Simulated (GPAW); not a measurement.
# GaP (F-43m) in GPAW: settings compared

One crystal, GaP, is run at these levels: r4SCAN, C09-vdW, RPBE, r2SCAN+D4, PBE; tasks: equation of state, band structure.

Program: GPAW 26.7.0. These are calculated values, not measurements. Logs are shortened: lines on timing, memory, paths and dates and some standing lists are left out, and cuts for length are marked. The log counts tension as positive stress, the text compression.

**What was measured.**

From “Stacking defects in GaP nanowires: Electronic structure and optical properties”, 2018, arxiv:1810.01194, for a bulk crystal of GaP at 10 K: band gap 2.34 eV (indirect).

The runs below are set against these values where they give the same quantity.

## (1) Starting point

It takes space group F-43m (No. 216, cubic). The conventional cell has a = 5.451 Å, b = 5.451 Å, c = 5.451 Å, α = 90.00°, β = 90.00°, γ = 90.00°. Around Ga (site symmetry -43m) lie 4 P at 2.36 Å. P (site symmetry -43m) has 4 Ga at 2.36 Å as nearest neighbours.

## (2) Equation of state, r4SCAN

File run.py:

```python
from ase import Atoms
from ase.eos import EquationOfState
from ase.io import Trajectory
from ase.units import GPa
from gpaw import GPAW, PW

atoms = Atoms(['Ga', 'P'],
              cell=[[0.0, 2.72525, 2.72525],
                    [2.72525, 0.0, 2.72525],
                    [2.72525, 2.72525, 0.0]],
              scaled_positions=[[0.0, 0.0, 0.0],
                                [0.75, 0.75, 0.75]],
              pbc=True)

traj = Trajectory('eos.traj', 'w')
volumes, energies = [], []
for x in [0.94, 0.96, 0.98, 1.0, 1.02, 1.04, 1.06]:
    a = atoms.copy()
    a.set_cell(atoms.cell * x**(1 / 3), scale_atoms=True)
    calc = GPAW(mode=PW(600),
                xc='MGGA_X_R4SCAN+MGGA_C_R2SCAN',
                kpts={'size': (8, 8, 8), 'gamma': True},
                occupations={'name': 'fermi-dirac', 'width': 0.05},
                nbands=11,
                convergence={'density': 1e-05, 'energy': 1e-05},
                maxiter=150,
                txt=f'eos-{x:.2f}.txt')
    a.calc = calc
    energies.append(a.get_potential_energy(force_consistent=True))
    volumes.append(a.get_volume())
    p = -a.get_stress()[:3].mean() / GPa
    calc.write(f'eos-{x:.2f}.gpw')
    traj.write(a)
    print(f'{x:.2f} {volumes[-1]:10.4f} A^3 {energies[-1]:14.6f} eV {p:9.3f} GPa', flush=True)

v0, e0, B = EquationOfState(volumes, energies, eos='birchmurnaghan').fit()
print(f'V0 = {v0:.4f} A^3, E0 = {e0:.6f} eV, B0 = {B / GPa:.2f} GPa')
```

Potentials or basis: GPAW PAW data sets (gpaw-data 1.2.1), pw.

On the command line:

```console
OMP_NUM_THREADS=1 python run.py
```

The program printed:

```text
__  _  _
 | _ |_)|_||  |
 |__||  | ||/\| - 26.7.0

Input parameters:
  mode=PW(ecut=600.0),
  convergence={'density': 1e-05, 'energy': 1e-05},
  kpts=MonkhorstPack(size=(8, 8, 8), gamma=True),
  maxiter=150,
  nbands=11,
  occupations=Occupations(name='fermi-dirac', width=0.05),
  xc=XC(name='MGGA_X_R4SCAN+MGGA_C_R2SCAN')

Diagonalizing LCAO Hamiltonian
Converting LCAO to pw mode

                    P

       Ga

Atoms  # Å, Bohr magnetons
|   | symbol |        x |        y |        z |    initial magnetic moments |
|---|--------|----------|----------|----------|-----------------------------|
| 0 |     Ga | 0.000000 | 0.000000 | 0.000000 | ( 0.0000,  0.0000,  0.0000) |
| 1 |      P | 4.004426 | 4.004426 | 4.004426 | ( 0.0000,  0.0000,  0.0000) |

Unit cell  # Å
| periodic |        x |        y |        z |  lengths |    angles |
|----------|----------|----------|----------|----------|-----------|
|      yes | 0.000000 | 2.669617 | 2.669617 | 3.775409 | 60.000000 |
|      yes | 2.669617 | 0.000000 | 2.669617 | 3.775409 | 60.000000 |
|      yes | 2.669617 | 2.669617 | 0.000000 | 3.775409 | 60.000000 |

Number of symmetries: 24
Symmetry operations  # r_c * U_cc + t_c -> r_c
|    | kind |            matrix            |
|----|------|------------------------------|
|  0 |  E   |  1, 0, 0,  0, 1, 0,  0, 0, 1 |
|  1 |  σ   |  1, 0, 0,  0, 0, 1,  0, 1, 0 |
|  2 |  σ   |  1, 0,-1,  0, 1,-1,  0, 0,-1 |
|  3 |  C3  |  1, 0,-1,  0, 0,-1,  0, 1,-1 |
|  4 |  C3  |  1,-1, 0,  0,-1, 1,  0,-1, 0 |
|  5 |  σ   |  1,-1, 0,  0,-1, 0,  0,-1, 1 |
|  6 |  σ   |  0, 1, 0,  1, 0, 0,  0, 0, 1 |
|  7 |  C3  |  0, 1, 0,  0, 0, 1,  1, 0, 0 |
|  8 |  C2  |  0, 1,-1,  1, 0,-1,  0, 0,-1 |
|  9 |  S4  |  0, 1,-1,  0, 0,-1,  1, 0,-1 |
| 10 |  C3  |  0, 0, 1,  1, 0, 0,  0, 1, 0 |
| 11 |  σ   |  0, 0, 1,  0, 1, 0,  1, 0, 0 |
| 12 |  S4  |  0, 0,-1,  1, 0,-1,  0, 1,-1 |
| 13 |  C3  |  0, 0,-1,  0, 1,-1,  1, 0,-1 |
| 14 |  S4  |  0,-1, 1,  1,-1, 0,  0,-1, 0 |
| 15 |  C2  |  0,-1, 1,  0,-1, 0,  1,-1, 0 |
| 16 |  C3  |  0,-1, 0,  1,-1, 0,  0,-1, 1 |
| 17 |  S4  |  0,-1, 0,  0,-1, 1,  1,-1, 0 |
| 18 |  S4  | -1, 1, 0, -1, 0, 1, -1, 0, 0 |
| 19 |  C3  | -1, 1, 0, -1, 0, 0, -1, 0, 1 |
| 20 |  C3  | -1, 0, 1, -1, 1, 0, -1, 0, 0 |
| 21 |  S4  | -1, 0, 1, -1, 0, 0, -1, 1, 0 |
| 22 |  σ   | -1, 0, 0, -1, 1, 0, -1, 0, 1 |
| 23 |  C2  | -1, 0, 0, -1, 0, 1, -1, 1, 0 |

BZ-sampling:
  Number of BZ points: 512
  Number of IBZ points: 29

  Monkhorst-Pack size: [8, 8, 8]
  Monkhorst-Pack shift: [0.0625, 0.0625, 0.0625]

K-points  # in reciprocal-cell coordinates
|     |                                coordinates |     weight |
|-----|--------------------------------------------|------------|
|   0 | (  0.00000000,   0.00000000,   0.00000000) | 0.00195312 |
|   1 | (  0.12500000,   0.12500000,   0.00000000) | 0.01171875 |
|   2 | (  0.12500000,   0.12500000,   0.12500000) | 0.01562500 |
|   3 | (  0.25000000,   0.12500000,   0.12500000) | 0.02343750 |
|   4 | (  0.25000000,   0.25000000,   0.00000000) | 0.01171875 |
|   5 | (  0.25000000,   0.25000000,   0.12500000) | 0.04687500 |
|   6 | (  0.25000000,   0.25000000,   0.25000000) | 0.01562500 |
|   7 | (  0.37500000,   0.25000000,  -0.37500000) | 0.04687500 |
|   8 | (  0.37500000,   0.25000000,   0.12500000) | 0.04687500 |
|   9 | (  0.37500000,   0.25000000,   0.25000000) | 0.04687500 |
| ... |                                            |            |
|  28 | (  0.50000000,   0.50000000,   0.50000000) | 0.00781250 |

Plane wave coefficients: 1287
Cutoff: 600.0 eV

Spin-components: 1 (collinear spins)
Bands:           11
Projectors:      10
Spin-degeneracy: 2
Datatype:        complex128

Parallelization:
  kpt:    1
  domain: 1
  band:   1

Density:
  Valence electrons: 8.0
  Components: 1
  Grid points: [24 24 24]
  Charge: 0.0  # |e|

Potential:
  Grid points: [24 24 24]

species:
  Ga:
    name:    Gallium
    Z:       31.0
    valence: 3
    core:    28
    charge:  0.0  # [|e|]
    compensation charges:
      type: gauss
      rc: 0.37  # [Å]
      lmax: 2
    cutoffs:
      filter: 2.06  # [Å]
      core: 4.17  # [Å]
    projectors
    | kind |    occ | energy [eV] | rcut [Å] |
    |------|--------|-------------|----------|
    |   4s |  2.000 |      -8.945 |    1.164 |
    |   4p |  1.000 |      -2.580 |    1.164 |
    |    s |        |      18.266 |    1.164 |
    |    p |        |      24.631 |    1.164 |
    |    d |        |       0.000 |    1.164 |

    Using partial waves for Ga as LCAO basis

  P:
    name:    Phosphorus
    Z:       15.0
    valence: 5
    core:    10
    charge:  0.0  # [|e|]
    compensation charges:
      type: gauss
      rc: 0.30  # [Å]
      lmax: 2
    cutoffs:
      filter: 1.69  # [Å]
      core: 1.81  # [Å]
    projectors
    | kind |    occ | energy [eV] | rcut [Å] |
    |------|--------|-------------|----------|
    |   3s |  2.000 |     -13.968 |    0.953 |
    |   3p |  3.000 |      -5.506 |    0.953 |
    |    s |        |      13.244 |    0.953 |
    |    p |        |      21.705 |    0.953 |
    |    d |        |       0.000 |    0.953 |

    Using partial waves for P as LCAO basis

Reference energy: -62187.585188  # eV

eigensolver:
  PPCG
  Converge bands: occupied
  niter=2

density mixing:
  MSR1-Mixer
  Pratt-step length: 0.05
  Maximum mixing coefficient: 0.75
  Old densities: 10
  SVD Regularization: 0.005
  Good broyden scale: 1.0
  Trust region scale: 1.0
  Backstep threshold: 4.0
  History deletion threshold: 6.0
  Fourier metric: weight=20.0, sigma=0.015

occupation numbers:
  Fermi-Dirac:
    width: 0.0500  # eV

poisson solver:
  ecut: 4800.0  # eV

xc functional:
  name: MGGA_X_R4SCAN+MGGA_C_R2SCAN with 2 nearest neighbor stencil

convergence criteria:
- Maximum integral of absolute [dens]ity change: 1e-05 electrons / valence electron
- Maximum [total energy] change in last 3 cyles: 1e-05 eV / valence electron
- Maximum integral of absolute [eigenst]ate change: 4e-08 eV^2 / valence electron
maximum number of iterations: 150

SCF iterations
|iter     | |      energy | eigst |  dens |
|---------|-|-------------|-------|-------|
|iter:   1| |  -23.362209 | -0.21 |       |
|iter:   2| |  -22.529996 | -1.50 | -0.88 |
|iter:   3| |  -25.074187 | -0.38 | -0.88 |
|iter:   4| |  -22.516800 | -0.30 | -0.32 |
|iter:   5| |  -22.534060 | -2.40 | -1.65 |
|iter:   6| |  -22.533718 | -3.55 | -2.15 |
|iter:   7| |  -22.533741 | -4.94 | -2.73 |
|iter:   8| |  -22.533747c| -6.21 | -3.51 |
|iter:   9| |  -22.533748c| -7.16 | -3.82 |
|iter:  10| |  -22.533748c| -8.40c| -4.54 |
|iter:  11| |  -22.533748c| -7.81c| -5.08c|

Converged in 11 steps
Energy contributions relative to reference atoms: (reference = -62187.585188)

Energy contributions:
  Kinetic:          30.437372
  Coulomb:         -25.987161
  Zero:             -0.030940
  External:          0.000000
  Xc:              -26.953019
  Entropy:          -0.000000
  Spinorbit:         0.000000
  ----------------------------
  Free energy:     -22.533748
  Extrapolated:    -22.533748

dipole moment: (-10.466916, -10.466916, -10.466916)  # |e|*Ang

Fermi level: 6.271
Eigenvalues  # (at kpt = [0.000, 0.000, 0.000])
| band index |      eig [eV] | occ [0-2] |
|------------|---------------|-----------|
|          0 |        -8.080 |     2.000 |
|          1 |         5.405 |     2.000 |
|          2 |         5.405 |     2.000 |
|          3 |         5.405 |     2.000 |
|          4 |         8.323 |     0.000 |
|          5 |         9.576 |     0.000 |
|          6 |         9.576 |     0.000 |
|          7 |         9.576 |     0.000 |
|          8 |        15.196 |     0.000 |
|          9 |        15.595 |     0.000 |
|         10 |        15.595 |     0.000 |

Gap: 1.773 eV
Transition (v -> c):
  (s=0, k=0, n=3, [0.00, 0.00, 0.00]) -> (s=0, k=24, n=4, [0.50, 0.50, 0.00])
Direct/indirect transitions are different
Direct gap: 2.918 eV
Transition at: (s=0, k=0, n=3, [0.00, 0.00, 0.00])

Stress tensor  # eV/Ang^3
|         x |         y |         z |
|-----------|-----------|-----------|
| -0.049114 | -0.000000 | -0.000000 |
| -0.000000 | -0.049114 |  0.000000 |
| -0.000000 |  0.000000 | -0.049114 |

# Writing to eos-0.94.gpw (mode='')
```

stdout:

```text
0.94    38.0519 A^3     -22.533748 eV     7.869 GPa
0.96    38.8616 A^3     -22.567097 eV     5.328 GPa
0.98    39.6712 A^3     -22.588247 eV     3.051 GPa
1.00    40.4808 A^3     -22.598523 eV     1.017 GPa
1.02    41.2904 A^3     -22.599063 eV    -0.803 GPa
1.04    42.1000 A^3     -22.590911 eV    -2.428 GPa
1.06    42.9096 A^3     -22.575009 eV    -3.878 GPa
V0 = 40.9298 A^3, E0 = -22.599952 eV, B0 = 91.29 GPa
```

Run time: 7.7 min. Hardware: 1 thread of Arm Neoverse N1, shared host; peak memory 0.57 GiB.

What came out:

* Equilibrium volume: 20.46 Å³/atom (rough: see the caveat)
* Bulk modulus: 91 GPa (rough)

Energy against volume, from the lowest point:
| volume (Å³/atom) | energy (meV/atom) |
| --- | --- |
| 19.026 | 32.66 |
| 19.431 | 15.98 |
| 19.836 | 5.41 |
| 20.240 | 0.27 |
| 20.645 | 0.00 |
| 21.050 | 4.08 |
| 21.455 | 12.03 |

Caveat: the data sets keep Ga 3d, Li 1s and Be 1s frozen, and some such compounds lay over 1.5 % in volume off other programs; the PAW data sets were made with another functional, which shifts forces and pressure a little.

[end of part 1 of 4]
